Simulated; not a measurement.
A run on In₂Se₃ that went wrong

Intended: In₂Se₃, PBEsol, plane waves and PAW. The input:

```yaml
crystal:
  lattice:
    - [3.9754087609, 0.0, 0.0]
    - [1.986098734, 3.4440312671, 0.0]
    - [0.0164400351, 0.028333768, 9.864078364]
  atoms:
    - { symbol: In, position: [0.33315194, 0.33416877, 0.8103707] }
    - { symbol: In, position: [0.66684806, 0.66583123, 0.1896293] }
    - { symbol: Se, position: [0.0, 0.0, 0.0] }
    - { symbol: Se, position: [0.3334388, 0.33118431, 0.32365472] }
    - { symbol: Se, position: [0.6665612, 0.66881569, 0.67634528] }
basis:
  ecutwfc: 420
kpoints:
  mp_grid: { grid: [10, 10, 4] }
hamiltonian:
  xc: pbesol
scf:
  occupations: { method: fermi_dirac, width: 0.3 }
output:
  forces: true
  stress: true
  eigenvalues: true
```

Command:

```bash
dft run input.yaml --threads 1 --pin off --max-ram 2560MiB --backend cpu --events-out ev --progress --plain --runs-dir out
```

Output, shortened (HF is the Harris–Foulkes energy, dr2 the density residual in eV):

```text
band count auto-derived: 49 (N_el = 74.0; filled up to band 37; 45 by the electrons, moments and atoms)
Pseudopotential: In, paw, valence charge 13, recommended cutoff 420 eV (normal)
Pseudopotential: Se, paw, valence charge 16, recommended cutoff 420 eV (normal)
Crystal: 5 atoms, lattice volume = 135.053 Å³
Basis set: ecut = 420 eV, 2667 PW (Γ), exchange–correlation on 54×54×144 points (8 copies of the dense FFT grid, shifted against one another)
Bands: 49, of which v1, the nominal top of the filled ones, is band 37 counted from 1 (36 counted from 0)
Symmetry: 2 space group operations
Space group: P-1 (ITA 2), of the structure as read, at distance tolerance 5.1e-5 Å
k-points: 204 of 400
PAW frozen core: In, regenerated for the run's functional, and the local potential with it (the file was generated under x = pbe(κ = 0.804, μ = 0.2195), c = pbe(β = 0.0667))
PAW frozen core: Se, regenerated for the run's functional, and the local potential with it (the file was generated under x = pbe(κ = 0.804, μ = 0.2195), c = pbe(β = 0.0667))
Initial density: superposition of atomic densities, corrected by the library's trained network
SCF iter   1: HF=-27325.949775 eV  Δρ=4.93e-3  dr2=5.18e-2
SCF iter   2: HF=-27325.938664 eV  Δρ=2.52e-3  dr2=2.13e-2
SCF iter   3: HF=-27325.932383 eV  Δρ=4.85e-4  dr2=1.10e-3
SCF iter   4: HF=-27325.932077 eV  Δρ=8.69e-5  dr2=1.24e-5
SCF iter   5: HF=-27325.932082 eV  Δρ=2.06e-5  dr2=6.30e-7
SCF iter   6: F=-27325.932081 eV  HF=-27325.932081 eV  Δρ=4.68e-6  dr2=2.82e-8
SCF 1 converged in 6 iterations: F = -27325.932081 eV  dr2 = 2.82e-8
SCF converged after 6 iterations
Free energy (F): -27325.932081 eV
E sigma→0 (E₀):  -27325.751203 eV
Entropy (-TS):   -0.361757 eV (-72.351 meV/atom)
Fermi energy:    7.523735 eV
--- Forces (eV/Å), atoms counted from 1 ---
  atom   1  In     0.00276954     0.00347920     0.26825651
  atom   2  In    -0.00276954    -0.00347920    -0.26825651
  atom   3  Se     0.00000000     0.00000000     0.00000000
  atom   4  Se     0.00132245     0.00178108     0.13743807
  atom   5  Se    -0.00132245    -0.00178108    -0.13743807
--- Stress (GPa, compression-positive) ---
       -0.721409       0.004949      -0.003831
        0.004949      -0.721628      -0.005283
       -0.003831      -0.005283      -0.758303
  P = ⅓ Tr σ = -0.7338 GPa (-7.338 kbar)
```

Task: Which fault does the input hold?
A. Spin-orbit coupling without non-collinear spin
B. Cartesian positions typed as fractional ones
C. Two atoms' positions swapped
D. A smearing wider than the gap allows
E. A charge on a gapped cell under fixed occupations

Result: D. The width is not small against the gap, so it moves electrons across it. The cure is a narrow smearing or fixed occupations.

Mended input, as a difference:

```diff
 scf:
-  occupations: { method: fermi_dirac, width: 0.3 }
+  occupations: { method: gaussian, width: 0.01 }
```

With the mended input the run converges and gives a pressure of -1.01 GPa, a gap on the mesh of 0.19 eV. The faulty run's energy lay 8.60 meV per atom higher.

The mended run took 27 s on 1 thread of AMD EPYC 9R45 96-Core Processor (Zen 5), with other jobs on the host, peak memory 1 GiB.